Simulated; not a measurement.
Phonon-limited resistivity of Bi₂Pt — the program, plane waves and PAW

Space group C2/m (No. 12), 3 atoms in the cell of the first input below: a = 4.081 Å, b = 4.081 Å, c = 5.508 Å, α = 89.96°, β = 89.96°, γ = 59.93°.

The structure comes from the Materials Project database of computed cells (whether it is a measured phase wasn't checked), relaxed without spin–orbit coupling to zero pressure (pressure 0.0 GPa with this functional, without spin–orbit coupling). Functional: PBEsol.

Input:

```yaml
crystal:
  lattice:
    - [3.5347649806, -2.03832382, 0.0616927329]
    - [3.5347649806, 2.03832382, 0.0616927329]
    - [-0.0919086882, 0.0, 5.5068663735]
  atoms:
    - { symbol: Bi, position: [0.3332949267, 0.3332949267, 0.7390235327] }
    - { symbol: Bi, position: [0.6667050733, 0.6667050733, 0.2609764673] }
    - { symbol: Pt, position: [0.0, 0.0, 0.0] }
basis:
  ecutwfc: 420
  ecutrho_ratio: 4
kpoints:
  mp_grid: { grid: [10, 10, 6] }
hamiltonian:
  xc: pbesol
scf:
  occupations: { method: methfessel_paxton, width: 0.2 }
output: {}
phonons:
  supercell: [2, 2, 2]
  qpath:
    path:
      - [[0.0, 0.0, 0.0], [0.33310617, -0.33310617, 0.0]]
      - [[0.66689383, 0.33310617, 0.0], [0.5, 0.5, 0.0], [0.0, 0.0, 0.0], [0.5, 0.5, 0.5], [0.66697524, 0.33302476, 0.5]]
      - [[0.33302476, -0.33302476, 0.5], [0.0, 0.0, 0.5], [0.0, 0.0, 0.0]]
      - [[0.5, 0.0, 0.5], [0.0, 0.0, 0.0], [0.5, 0.0, 0.0]]
    npoints: 6
  electrical_resistivity: { mesh: [20, 20, 12], temperatures: [50, 100, 200, 300, 500] }
  superconductivity: { mesh: [20, 20, 12], eliashberg_equations: false }
```

```bash
dft run input.yaml --threads 8 --pin off --max-ram 15360MiB --backend cpu --events-out ev --progress --plain --runs-dir out
```

Time: 14 min on 8 threads of Arm Neoverse V2 (shared host), peak memory 8.4 GiB.

λ_tr,xx from the finest mesh down: 0.934, 0.878, 0.821. The next coarser mesh moves the resistivity at 300 K by 6 % along the axis that moves most.

The run gives λ_tr,xx = 0.934 and a Drude plasma energy ħω_p,xx = 7.94 eV.

Problem. Estimate the resistivity along x at 300 K from the high-temperature formula.

Solution. ħ/τ = 2π λ_tr k_B T = 0.1517 eV and ρ = 1/(ε0 ω_p² τ) = 17.89 μΩ cm. The Boltzmann solution gives 17.29 μΩ cm, so the estimate is 3 % high, which is less than the mesh moves the solution along x.

```csv
T (K),ρ_xx (μΩ cm),ρ_yy (μΩ cm),ρ_zz (μΩ cm),"formula, xx","R_H, field along x (10⁻¹¹ m³/C)","R_H, field along y (10⁻¹¹ m³/C)","R_H, field along z (10⁻¹¹ m³/C)"
50,2.28,2.28,3.79,2.98,-5.49,-5.22,0.26*
100,5.44,5.44,9.04,5.96,-5.2,-5.07,0.34*
200,11.45,11.43,19.03,11.93,-5.19,-5.09,0.35*
300,17.29,17.27,28.83,17.89,-5.25,-5.15,0.37*
500,28.73,28.67,48.28,29.82,-5.36,-5.25,0.43*
```

A star marks Hall coefficients that aren't converged: the next coarser mesh moves them by over a fifth (field along z at 300 K: 0.37 against -0.14). The sign of R_H depends on the direction of the field, so it shows no single kind of carrier. At 300 K the next coarser mesh moves R_H by up to 139 %.

At 50 K the solution is 0.76 times the linear formula, and at 500 K 0.96 times. The formula is meant for temperatures above the phonon energies and for bands that vary little within k_B T.

Caveats: melting below the highest temperature wasn't checked; no spin-orbit coupling, which matters for these elements; not converged in the fine mesh; small supercell, couplings not converged in it.

Charge flows more easily within the Bi–Pt–Bi layers than across them: ρ_zz exceeds ρ_xx at every temperature, while ρ_xx and ρ_yy nearly coincide, as the almost hexagonal in-plane metric suggests. The ratio of out-of-plane to in-plane resistivity hardly changes with temperature, although the population of phonon modes changes strongly. This suggests that the anisotropy comes mainly from the Fermi velocities, probably because orbital overlap is weaker across the Bi–Bi gap than within a layer.

The near-linear rise at higher temperatures reflects the classical growth of phonon occupations. At 50 K the stiffer modes are partly frozen out, so the linear formula overestimates the scattering. The small excess that remains at 500 K is probably due to its assumption of a simple, rigidly shifted electron distribution; the Boltzmann solution can redistribute current towards weakly scattered states. The negative Hall coefficients for in-plane fields indicate a predominantly electron-like response in those geometries, but don't give a carrier density in a multiband metal. A real sample would also have residual resistivity from defects, which matters most at low temperature.
